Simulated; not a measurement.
**Clamped-ion strain scan in ZnSe**

Method: DFT r2SCAN, scalar-relativistic, plane waves, PAW. Cutoff 500 eV, Γ-centred 8×8×8 k-points, Gaussian smearing of 0.05 eV. No spin polarisation. Energies are free energies at this smearing, counted from the undisturbed cell; pressure is positive in compression.

Zero of the scan (relaxed at this level):

```yaml
crystal:
  lattice:
    - [0.00000, 2.83295, 2.83295]
    - [2.83295, 0.00000, 2.83295]
    - [2.83295, 2.83295, 0.00000]
  atoms:
    - { symbol: Zn, position: [0.00000, 0.00000, 0.00000] }
    - { symbol: Se, position: [0.75000, 0.75000, 0.75000] }
```

The cell is strained by ε times the Voigt pattern (0, 0, 0, 0, 0, 1) (xx, yy, zz, yz, xz, xy; engineering shear) with fractional coordinates fixed.

| ε | ΔE (meV/atom) | stress summed along the pattern (GPa, tension positive) | pressure (GPa) | gap on the mesh (eV) |
| --- | --- | --- | --- | --- |
| -0.0400 | 6.8 | -2.38 | 0.1 | 1.78 |
| -0.0200 | 1.7 | -1.19 | 0.0 | 1.83 |
| 0.0000 | 0.0 | 0.00 | 0.0 | 1.87 |
| 0.0050 | 0.1 | 0.30 | 0.0 | 1.86 |
| 0.0100 | 0.4 | 0.59 | 0.0 | 1.85 |
| 0.0150 | 1.0 | 0.89 | 0.0 | 1.84 |
| 0.0250 | 2.6 | 1.49 | 0.0 | 1.81 |
| 0.0300 | 3.8 | 1.79 | 0.1 | 1.80 |
| 0.0350 | 5.2 | 2.08 | 0.1 | 1.79 |

By symmetry 0.0400 repeats -0.0400, -0.0300 repeats 0.0300, 0.0200 repeats -0.0200, -0.0100 repeats 0.0100 in energy, with the opposite slope along the path.

Time and hardware: 9 of the runs behind this (r2SCAN single point; inputs of 2 atoms) took 13 to 24 s of wall time each (median 20 s), on one thread of AMD EPYC 7R43 (Zen 3). Launch command: `dft run input.yaml --threads 1 --pin off --max-ram 2560MiB --backend cpu --events-out ev --progress --plain --runs-dir out`. The hosts were shared with other jobs. The program was a development build.
